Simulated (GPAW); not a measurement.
# HfRu (Pm-3m) in GPAW: convergence with plane-wave cutoff (eV)

Aim: find how far plane-wave cutoff (eV) must go before the results for HfRu settle, at PBE. This setting moves, with any that are tied to it; all else stays.

Program: GPAW 26.7.0. These are calculated values, not measurements. Logs are shortened: lines on timing, memory, paths and dates and some standing lists are left out, and cuts for length are marked. The log counts tension as positive stress, the text compression.

## (1) Starting point

Symmetry: Pm-3m, No. 221, cubic system. Conventional cell: a = 3.233 Å, b = 3.233 Å, c = 3.233 Å, α = 90.00°, β = 90.00°, γ = 90.00°. Hf (site symmetry m-3m) has 8 Ru at 2.80 Å as nearest neighbours. Ru (site symmetry m-3m) is surrounded by 8 Hf at 2.80 Å.

## (2) With plane-wave cutoff (eV) 200

Contents of run.py:

```python
from ase.dft.bandgap import bandgap
from ase.io import read, write
from ase.units import GPa
from gpaw import GPAW, PW

atoms = read('HfRu.xyz')

calc = GPAW(mode=PW(200),
            xc='PBE',
            kpts={'size': (8, 8, 8), 'gamma': True},
            occupations={'name': 'fermi-dirac', 'width': 0.05},
            nbands=27,
            convergence={'density': 1e-05, 'energy': 1e-05},
            maxiter=100,
            txt='gpaw.txt')
atoms.calc = calc
energy = atoms.get_potential_energy()
forces = atoms.get_forces()
stress = atoms.get_stress()
calc.write('gs.gpw')
write('result.traj', atoms)
print(f'Energy: {energy:.6f} eV')
print('Forces (eV/A):')
print(forces.round(4))
print('Stress (GPa):', (stress / GPa).round(3))
print('Fermi level:', round(calc.get_fermi_level(), 4), 'eV')
print(f'Gap: {bandgap(calc)[0]:.4f} eV, direct: {bandgap(calc, direct=True)[0]:.4f} eV')
```

Contents of HfRu.xyz:

```xyz
2
Lattice="3.2330000000 0.0000000000 0.0000000000 0.0000000000 3.2330000000 0.0000000000 0.0000000000 0.0000000000 3.2330000000" Properties=species:S:1:pos:R:3 pbc="T T T"
Hf     0.0000000000      0.0000000000      0.0000000000
Ru     1.6165000000      1.6165000000      1.6165000000
```

Potentials or basis: GPAW PAW data sets (gpaw-data 1.2.1), pw.

Command:

```sh
$ OMP_NUM_THREADS=1 python run.py
```

gpaw.txt:

```text
__  _  _
 | _ |_)|_||  |
 |__||  | ||/\| - 26.7.0

Input parameters:
  mode=PW(ecut=200.0),
  convergence={'density': 1e-05, 'energy': 1e-05},
  kpts=MonkhorstPack(size=(8, 8, 8), gamma=True),
  maxiter=100,
  nbands=27,
  occupations=Occupations(name='fermi-dirac', width=0.05),
  xc=XC(name='PBE')

Diagonalizing LCAO Hamiltonian
Converting LCAO to pw mode
   .-------.
  /|       |
 * |       |
 | |  Ru   |
 | .-------.
 |/       /
 Hf------*

Atoms  # Å, Bohr magnetons
|   | symbol |        x |        y |        z |    initial magnetic moments |
|---|--------|----------|----------|----------|-----------------------------|
| 0 |     Hf | 0.000000 | 0.000000 | 0.000000 | ( 0.0000,  0.0000,  0.0000) |
| 1 |     Ru | 1.616500 | 1.616500 | 1.616500 | ( 0.0000,  0.0000,  0.0000) |

Unit cell  # Å
| periodic |        x |        y |        z |  lengths |    angles |
|----------|----------|----------|----------|----------|-----------|
|      yes | 3.233000 | 0.000000 | 0.000000 | 3.233000 | 90.000000 |
|      yes | 0.000000 | 3.233000 | 0.000000 | 3.233000 | 90.000000 |
|      yes | 0.000000 | 0.000000 | 3.233000 | 3.233000 | 90.000000 |

Number of symmetries: 48
Symmetry operations  # r_c * U_cc + t_c -> r_c
|    | kind |            matrix            |
|----|------|------------------------------|
|  0 |  E   |  1, 0, 0,  0, 1, 0,  0, 0, 1 |
|  1 |  σ   |  1, 0, 0,  0, 1, 0,  0, 0,-1 |
|  2 |  σ   |  1, 0, 0,  0, 0, 1,  0, 1, 0 |
|  3 |  C4  |  1, 0, 0,  0, 0, 1,  0,-1, 0 |
|  4 |  C4  |  1, 0, 0,  0, 0,-1,  0, 1, 0 |
|  5 |  σ   |  1, 0, 0,  0, 0,-1,  0,-1, 0 |
|  6 |  σ   |  1, 0, 0,  0,-1, 0,  0, 0, 1 |
|  7 |  C2  |  1, 0, 0,  0,-1, 0,  0, 0,-1 |
|  8 |  σ   |  0, 1, 0,  1, 0, 0,  0, 0, 1 |
|  9 |  C2  |  0, 1, 0,  1, 0, 0,  0, 0,-1 |
| 10 |  C3  |  0, 1, 0,  0, 0, 1,  1, 0, 0 |
| 11 |  S6  |  0, 1, 0,  0, 0, 1, -1, 0, 0 |
| 12 |  S6  |  0, 1, 0,  0, 0,-1,  1, 0, 0 |
| 13 |  C3  |  0, 1, 0,  0, 0,-1, -1, 0, 0 |
| 14 |  C4  |  0, 1, 0, -1, 0, 0,  0, 0, 1 |
| 15 |  S4  |  0, 1, 0, -1, 0, 0,  0, 0,-1 |
| 16 |  C3  |  0, 0, 1,  1, 0, 0,  0, 1, 0 |
| 17 |  S6  |  0, 0, 1,  1, 0, 0,  0,-1, 0 |
| 18 |  σ   |  0, 0, 1,  0, 1, 0,  1, 0, 0 |
| 19 |  C4  |  0, 0, 1,  0, 1, 0, -1, 0, 0 |
| 20 |  C2  |  0, 0, 1,  0,-1, 0,  1, 0, 0 |
| 21 |  S4  |  0, 0, 1,  0,-1, 0, -1, 0, 0 |
| 22 |  S6  |  0, 0, 1, -1, 0, 0,  0, 1, 0 |
| 23 |  C3  |  0, 0, 1, -1, 0, 0,  0,-1, 0 |
| 24 |  S6  |  0, 0,-1,  1, 0, 0,  0, 1, 0 |
| 25 |  C3  |  0, 0,-1,  1, 0, 0,  0,-1, 0 |
| 26 |  C4  |  0, 0,-1,  0, 1, 0,  1, 0, 0 |
| 27 |  σ   |  0, 0,-1,  0, 1, 0, -1, 0, 0 |
| 28 |  S4  |  0, 0,-1,  0,-1, 0,  1, 0, 0 |
| 29 |  C2  |  0, 0,-1,  0,-1, 0, -1, 0, 0 |
| 30 |  C3  |  0, 0,-1, -1, 0, 0,  0, 1, 0 |
| 31 |  S6  |  0, 0,-1, -1, 0, 0,  0,-1, 0 |
| 32 |  C4  |  0,-1, 0,  1, 0, 0,  0, 0, 1 |
| 33 |  S4  |  0,-1, 0,  1, 0, 0,  0, 0,-1 |
| 34 |  S6  |  0,-1, 0,  0, 0, 1,  1, 0, 0 |
| 35 |  C3  |  0,-1, 0,  0, 0, 1, -1, 0, 0 |
| 36 |  C3  |  0,-1, 0,  0, 0,-1,  1, 0, 0 |
| 37 |  S6  |  0,-1, 0,  0, 0,-1, -1, 0, 0 |
| 38 |  σ   |  0,-1, 0, -1, 0, 0,  0, 0, 1 |
| 39 |  C2  |  0,-1, 0, -1, 0, 0,  0, 0,-1 |
| 40 |  σ   | -1, 0, 0,  0, 1, 0,  0, 0, 1 |
| 41 |  C2  | -1, 0, 0,  0, 1, 0,  0, 0,-1 |
| 42 |  C2  | -1, 0, 0,  0, 0, 1,  0, 1, 0 |
| 43 |  S4  | -1, 0, 0,  0, 0, 1,  0,-1, 0 |
| 44 |  S4  | -1, 0, 0,  0, 0,-1,  0, 1, 0 |
| 45 |  C2  | -1, 0, 0,  0, 0,-1,  0,-1, 0 |
| 46 |  C2  | -1, 0, 0,  0,-1, 0,  0, 0, 1 |
| 47 |  i   | -1, 0, 0,  0,-1, 0,  0, 0,-1 |

BZ-sampling:
  Number of BZ points: 512
  Number of IBZ points: 35

  Monkhorst-Pack size: [8, 8, 8]
  Monkhorst-Pack shift: [0.0625, 0.0625, 0.0625]

K-points  # in reciprocal-cell coordinates
|     |                                coordinates |     weight |
|-----|--------------------------------------------|------------|
|   0 | (  0.00000000,   0.00000000,   0.00000000) | 0.00195312 |
|   1 | (  0.12500000,   0.00000000,   0.00000000) | 0.01171875 |
|   2 | (  0.12500000,   0.12500000,   0.00000000) | 0.02343750 |
|   3 | (  0.12500000,   0.12500000,   0.12500000) | 0.01562500 |
|   4 | (  0.25000000,   0.00000000,   0.00000000) | 0.01171875 |
|   5 | (  0.25000000,   0.12500000,   0.00000000) | 0.04687500 |
|   6 | (  0.25000000,   0.12500000,   0.12500000) | 0.04687500 |
|   7 | (  0.25000000,   0.25000000,   0.00000000) | 0.02343750 |
|   8 | (  0.25000000,   0.25000000,   0.12500000) | 0.04687500 |
|   9 | (  0.25000000,   0.25000000,   0.25000000) | 0.01562500 |
| ... |                                            |            |
|  34 | (  0.50000000,   0.50000000,   0.50000000) | 0.00195312 |

Plane wave coefficients: 228
Cutoff: 200.0 eV

Spin-components: 1 (collinear spins)
Bands:           27
Projectors:      12
Spin-degeneracy: 2
Datatype:        complex128

Parallelization:
  kpt:    1
  domain: 1
  band:   1

Density:
  Valence electrons: 28.0
  Components: 1
  Grid points: [12 12 12]
  Charge: 0.0  # |e|

Potential:
  Grid points: [12 12 12]

species:
  Hf:
    name:    Hafnium
    Z:       72.0
    valence: 12
    core:    60
    charge:  0.0  # [|e|]
    compensation charges:
      type: gauss
      rc: 0.41  # [Å]
      lmax: 2
    cutoffs:
      filter: 2.36  # [Å]
      core: 4.02  # [Å]
    projectors
    | kind |    occ | energy [eV] | rcut [Å] |
    |------|--------|-------------|----------|
    |   5s |  2.000 |     -66.831 |    1.397 |
    |   6s |  2.000 |      -5.097 |    1.397 |
    |   5p |  6.000 |     -35.599 |    1.307 |
    |   6p |  0.000 |      -1.401 |    1.307 |
    |   5d |  2.000 |      -2.699 |    1.334 |
    |    d |        |      24.513 |    1.334 |

    Using partial waves for Hf as LCAO basis

  Ru:
    name:    Ruthenium
    Z:       44.0
    valence: 16
    core:    28
    charge:  0.0  # [|e|]
    compensation charges:
      type: gauss
      rc: 0.39  # [Å]
      lmax: 2
    cutoffs:
      filter: 2.16  # [Å]
      core: 1.30  # [Å]
    projectors
    | kind |    occ | energy [eV] | rcut [Å] |
    |------|--------|-------------|----------|
    |   4s |  2.000 |     -76.316 |    1.281 |
    |   5s |  1.000 |      -4.236 |    1.281 |
    |   4p |  6.000 |     -46.423 |    1.286 |
    |   5p |  0.000 |      -0.913 |    1.286 |
    |   4d |  7.000 |      -5.203 |    1.254 |
    |    d |        |      22.008 |    1.254 |

    Using partial waves for Ru as LCAO basis

Reference energy: -533131.240258  # eV

eigensolver:
  PPCG
  Converge bands: occupied
  niter=2

density mixing:
  MSR1-Mixer
  Pratt-step length: 0.05
  Maximum mixing coefficient: 0.75
  Old densities: 10
  SVD Regularization: 0.005
  Good broyden scale: 1.0
  Trust region scale: 1.0
  Backstep threshold: 4.0
  History deletion threshold: 6.0
  Fourier metric: weight=20.0, sigma=0.015

occupation numbers:
  Fermi-Dirac:
    width: 0.0500  # eV

poisson solver:
  ecut: 1600.0  # eV

xc functional:
  name: PBE with 2 nearest neighbor stencil

convergence criteria:
- Maximum integral of absolute [dens]ity change: 1e-05 electrons / valence electron
- Maximum [total energy] change in last 3 cyles: 1e-05 eV / valence electron
- Maximum integral of absolute [eigenst]ate change: 4e-08 eV^2 / valence electron
maximum number of iterations: 100

SCF iterations
|iter     | |      energy | eigst |  dens |
|---------|-|-------------|-------|-------|
|iter:   1| |  -18.179366 | -0.40 |       |
|iter:   2| |  -17.786527 | -3.09 | -1.07 |
|iter:   3| |  -17.209071 | -2.43 | -1.15 |
|iter:   4| |  -17.126222 | -3.05 | -1.50 |
|iter:   5| |  -17.110677 | -3.59 | -1.76 |
|iter:   6| |  -17.111137 | -4.39 | -2.29 |
|iter:   7| |  -17.110722 | -5.59 | -2.81 |
|iter:   8| |  -17.110731 | -7.66c| -3.76 |
|iter:   9| |  -17.110731c| -7.51c| -4.51 |
|iter:  10| |  -17.110731c| -9.14c| -5.50c|

Converged in 10 steps
Energy contributions relative to reference atoms: (reference = -533131.240258)

Energy contributions:
  Kinetic:          16.880808
  Coulomb:         -21.464796
  Zero:              1.719240
  External:          0.000000
  Xc:              -14.243110
  Entropy:          -0.005747
  Spinorbit:         0.000000
  ----------------------------
  Free energy:     -17.113604
  Extrapolated:    -17.110731

dipole moment: (-11.736917, -11.736917, -11.736917)  # |e|*Ang

Fermi level: 12.267
Eigenvalues  # (at kpt = [0.000, 0.000, 0.000])
| band index |      eig [eV] | occ [0-2] |
|------------|---------------|-----------|
|          0 |       -60.474 |     2.000 |
|        ... |               |           |
|          6 |       -18.222 |     2.000 |
|          7 |       -18.222 |     2.000 |
|          8 |         4.323 |     2.000 |
|          9 |         7.277 |     2.000 |
|         10 |         7.277 |     2.000 |
|         11 |        10.585 |     2.000 |
[... 8 lines left out ...]
|         20 |        20.635 |     0.000 |
|         21 |        20.635 |     0.000 |
|        ... |               |           |
|         26 |        32.087 |     0.000 |

No gap
No difference between direct/indirect transitions

Forces  # eV/Ang
|       x |       y |        z |
|---------|---------|----------|
| 0.00000 | 0.00000 |  0.00000 |  # Hf   0
| 0.00000 | 0.00000 | -0.00000 |  # Ru   1

Stress tensor  # eV/Ang^3
|        x |        y |        z |
|----------|----------|----------|
| 0.024011 | 0.000000 | 0.000000 |
| 0.000000 | 0.024011 | 0.000000 |
| 0.000000 | 0.000000 | 0.024011 |

# Writing to gs.gpw (mode='')
```

Wall time 6.1 s (1 thread of Intel Xeon Platinum 8488C (Sapphire Rapids), shared host); peak memory 0.13 GiB.

Results:

| Property | Result |
| --- | --- |
| Free energy | -17.1136 eV |
| Pressure | -3.8 GPa |
| Band gap on the k mesh | none (metal or under the smearing width) |

## (3) With plane-wave cutoff (eV) 250

run.py: that of step 2 with these lines changed.

```diff
@@ -7,3 +7,3 @@
 
-calc = GPAW(mode=PW(200),
+calc = GPAW(mode=PW(250),
             xc='PBE',
```

HfRu.xyz is that of step 2.

Potentials or basis: GPAW PAW data sets (gpaw-data 1.2.1), pw.

Command:

```sh
$ OMP_NUM_THREADS=1 python run.py
```

It took 6.7 s on 1 thread of Intel Xeon Platinum 8488C (Sapphire Rapids), shared host; peak memory 0.13 GiB.

What came out:

```yaml
Free_energy: -17.6404 eV
Pressure: -5.1 GPa
Band_gap_on_the_k_mesh: none (metal or under the smearing width)
```

## (4) With plane-wave cutoff (eV) 300

run.py: that of step 3 with these lines changed.

```diff
@@ -7,3 +7,3 @@
 
-calc = GPAW(mode=PW(250),
+calc = GPAW(mode=PW(300),
             xc='PBE',
```

HfRu.xyz is that of step 3.

Command:

```sh
$ OMP_NUM_THREADS=1 python run.py
```

Wall time 7.7 s (1 thread of Intel Xeon Platinum 8488C (Sapphire Rapids), shared host); peak memory 0.14 GiB.

What came out:

```yaml
Free_energy: -18.0469 eV
Pressure: -3.3 GPa
Band_gap_on_the_k_mesh: none (metal or under the smearing width)
```

## (5) With plane-wave cutoff (eV) 350

run.py: that of step 4 with these lines changed.

```diff
@@ -7,3 +7,3 @@
 
-calc = GPAW(mode=PW(300),
+calc = GPAW(mode=PW(350),
             xc='PBE',
```

HfRu.xyz is that of step 4.

Command:

```sh
$ OMP_NUM_THREADS=1 python run.py
```

Wall time 8.4 s (1 thread of Intel Xeon Platinum 8488C (Sapphire Rapids), shared host); peak memory 0.14 GiB.

What came out:

```
Free energy            : -18.2922 eV
Pressure               : -0.8 GPa
Band gap on the k mesh : none (metal or under the smearing width)
```

## (6) With plane-wave cutoff (eV) 400

run.py: that of step 5 with these lines changed.

```diff
@@ -7,3 +7,3 @@
 
-calc = GPAW(mode=PW(350),
+calc = GPAW(mode=PW(400),
             xc='PBE',
```

HfRu.xyz is that of step 5.

Potentials or basis: GPAW PAW data sets (gpaw-data 1.2.1), pw.

Command:

```sh
$ OMP_NUM_THREADS=1 python run.py
```

It took 9.1 s on 1 thread of Intel Xeon Platinum 8488C (Sapphire Rapids), shared host; peak memory 0.14 GiB.

What came out:

```yaml
Free_energy: -18.4104 eV
Pressure: 1.1 GPa
Band_gap_on_the_k_mesh: none (metal or under the smearing width)
```

## (7) With plane-wave cutoff (eV) 500

run.py: that of step 6 with these lines changed.

```diff
@@ -7,3 +7,3 @@
 
-calc = GPAW(mode=PW(400),
+calc = GPAW(mode=PW(500),
             xc='PBE',
```

HfRu.xyz is that of step 6.

Command:

```sh
$ OMP_NUM_THREADS=1 python run.py
```

Run time: 15 s. Hardware: 1 thread of Intel Xeon Platinum 8488C (Sapphire Rapids), shared host; peak memory 0.16 GiB.

The run converged. Its results:

```
Free energy            : -18.4830 eV
Pressure               : 2.5 GPa
Band gap on the k mesh : none (metal or under the smearing width)
```

## (8) With plane-wave cutoff (eV) 600

run.py: that of step 7 with these lines changed.

```diff
@@ -7,3 +7,3 @@
 
-calc = GPAW(mode=PW(500),
+calc = GPAW(mode=PW(600),
             xc='PBE',
```

HfRu.xyz is that of step 7.

Command:

```sh
$ OMP_NUM_THREADS=1 python run.py
```

Wall time 13 s (1 thread of Intel Xeon Platinum 8488C (Sapphire Rapids), shared host); peak memory 0.16 GiB.

The run converged. Its results:

```yaml
Free_energy: -18.4972 eV
Pressure: 2.8 GPa
Band_gap_on_the_k_mesh: none (metal or under the smearing width)
```

## (9) With plane-wave cutoff (eV) 800

run.py: that of step 8 with these lines changed.

```diff
@@ -7,3 +7,3 @@
 
-calc = GPAW(mode=PW(600),
+calc = GPAW(mode=PW(800),
             xc='PBE',
```

HfRu.xyz is that of step 8.

Potentials or basis: GPAW PAW data sets (gpaw-data 1.2.1), pw.

Command:

```sh
$ OMP_NUM_THREADS=1 python run.py
```

Run time: 25 s. Hardware: 1 thread of Intel Xeon Platinum 8488C (Sapphire Rapids), shared host; peak memory 0.2 GiB.

It converged, with:

```
Free energy            : -18.5007 eV
Pressure               : 2.9 GPa
Band gap on the k mesh : none (metal or under the smearing width)
```

## (10) With plane-wave cutoff (eV) 1000

run.py: that of step 9 with these lines changed.

```diff
@@ -7,3 +7,3 @@
 
-calc = GPAW(mode=PW(800),
+calc = GPAW(mode=PW(1000),
             xc='PBE',
```

HfRu.xyz is that of step 9.

Command:

```sh
$ OMP_NUM_THREADS=1 python run.py
```

It took 27 s on 1 thread of Intel Xeon Platinum 8488C (Sapphire Rapids), shared host; peak memory 0.21 GiB.

The run converged. Its results:

```
Free energy            : -18.5008 eV
Pressure               : 2.9 GPa
Band gap on the k mesh : none (metal or under the smearing width)
```

## (11) Summary

```csv
plane-wave cutoff (eV),"energy less the tightest run, at zero smearing (meV/atom)",pressure (GPa),SCF cycles,CPU time (s),peak memory (GiB)
200,693.48,-3.85,10,6.1,0.13
250,430.11,-5.07,10,6.7,0.13
300,226.94,-3.29,10,7.7,0.14
350,104.33,-0.77,10,8.4,0.14
400,45.20,1.05,10,9.1,0.14
500,8.91,2.48,10,15,0.16
600,1.83,2.80,10,13,0.16
800,0.06,2.90,10,25,0.2
1000,0.00,2.91,10,27,0.21
```

Against the tightest run, the energy stays within 1 meV/atom from 800 on; the pressure stays within 0.1 GPa from 800 on. The tightest run that finished is the yardstick and may itself not be fully converged.
